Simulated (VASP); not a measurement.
# FeO: spin-polarised run without U

FeO, Fm-3m (no. 225), 4 atoms in the cell. PBE; PAW potentials Fe, O (PBE set).

Form of DFT+U: none; U: none; Moments started: antiparallel.

## Input

INCAR:
```
ALGO     = Normal         # electronic algorithm
AMIX     = 0.2          
AMIX_MAG = 0.8          
BMIX     = 1E-4         
BMIX_MAG = 1E-4         
EDIFF    = 1E-6           # SCF threshold, eV
ENCUT    = 520            # plane-wave cutoff, eV
GGA      = PE             # functional
ISIF     = 2              # what is computed and relaxed
ISMEAR   = 0              # smearing method
ISPIN    = 2              # spin polarisation
LASPH    = T              # aspherical terms in the spheres
LCHARG   = F              # write CHGCAR
LMAXMIX  = 4              # l up to which the mixer works
LORBIT   = 11             # projections on sites
LREAL    = F              # projectors in reciprocal space
LWAVE    = F              # write WAVECAR
MAGMOM   = 4 -4 0 0       # initial moments
NELM     = 200            # most SCF steps
PREC     = Accurate       # precision mode
SIGMA    = 0.05           # smearing width, eV
```

KPOINTS:
```
k-points
0
Gamma
  9 9 9
```

POSCAR:
```
FeO
1.0
    0.0000000000      2.1554000000      2.1554000000
    2.1554000000      0.0000000000      2.1554000000
    2.1554000000      4.3108000000     -2.1554000000
Fe O
2 2
Direct
    0.0000000000      0.0000000000      0.0000000000
    0.0000000000      0.5000000000      0.5000000000
    0.5000000000      0.7500000000      0.2500000000
    0.5000000000      0.2500000000      0.7500000000
```

Commands:
```
cat potpaw_PBE.64/Fe/POTCAR potpaw_PBE.64/O/POTCAR > POTCAR
mpirun -np 4 vasp_std > vasp.out
```

## Result

- Gap (eV): 0.00
- Largest site moment (muB): 3.43

The moments started antiparallel.

Limits: The cell is the same for all forms and was relaxed for none; one set of starting moments was run, so another spin state or magnetic order may lie lower; functionals without U often close the gap of such magnetic crystals.

VASP 6.6.1 took 51 s on 4 cores (AMD EPYC 7R43 (Zen 3)), a shared host.
